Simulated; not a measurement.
Runs of the program on MoPt. The structure is hexagonal, space group P-6m2 (No. 187). Conventional cell: a = 2.821 Å, b = 2.821 Å, c = 4.527 Å, α = 90.00°, β = 90.00°, γ = 120.00°. Pt (site symmetry -6m2) is surrounded by 6 Mo at 2.79 Å and 6 Pt at 2.82 Å. Around Mo (site symmetry -6m2) lie 6 Pt at 2.79 Å and 6 Mo at 2.82 Å. The cell comes from a database or a generator and needn't be the stable form of this composition.

| level | cutoff (eV) | gap on the mesh (eV) | pressure (GPa) | relaxed volume (Å³/atom) |
| --- | --- | --- | --- | --- |
| BLYP | 420 | none | 0.0 | (b) |
| RPBE | 420 | none | 0.0 | 15.72 |
| PBE | 420 | none | 0.0 | (a) |
| LDA | 420 | none | 0.0 | 14.72 |
| r2SCAN | 500 | none | 0.0 | 15.23 |
| revPBE | 420 | none | 0.0 | 15.65 |
| PBEsol | 420 | none | 0.0 | 14.98 |

Alike in all rows: task relaxation of cell and atoms; potentials or basis built-in PAW; no spin polarisation; cell relaxed; k mesh 11 × 11 × 6; smearing fermi-dirac 0.05 eV.

Question: Estimate the missing entries.

Answer: (a) 15.49; (b) 16.26.

Caveats: the plane-wave basis is chosen anew once the cell has moved, so the energies of steps on either side of that aren't comparable; the PAW data sets come from PBE, with cores solved anew for the run's functional, which leaves a small shift of forces and pressure (some runs).

A k mesh can miss the band edges, and the runs leave out spin-orbit coupling on Mo, Pt.

A gap of «none» marks a metal or a gap under the smearing width.

Wall-clock times with 2 atoms in the input: PBE cell relaxation, 18 s; RPBE cell relaxation, 19 s; LDA cell relaxation, 21 s; revPBE cell relaxation, 22 s; BLYP cell relaxation, 22 s; PBEsol cell relaxation, 22 s; r2SCAN cell relaxation, 52 s. They ran on 2 threads of Arm Neoverse N1. The times give a sense of scale, and aren't a controlled comparison. The hosts were shared with other jobs. The program was a development build.
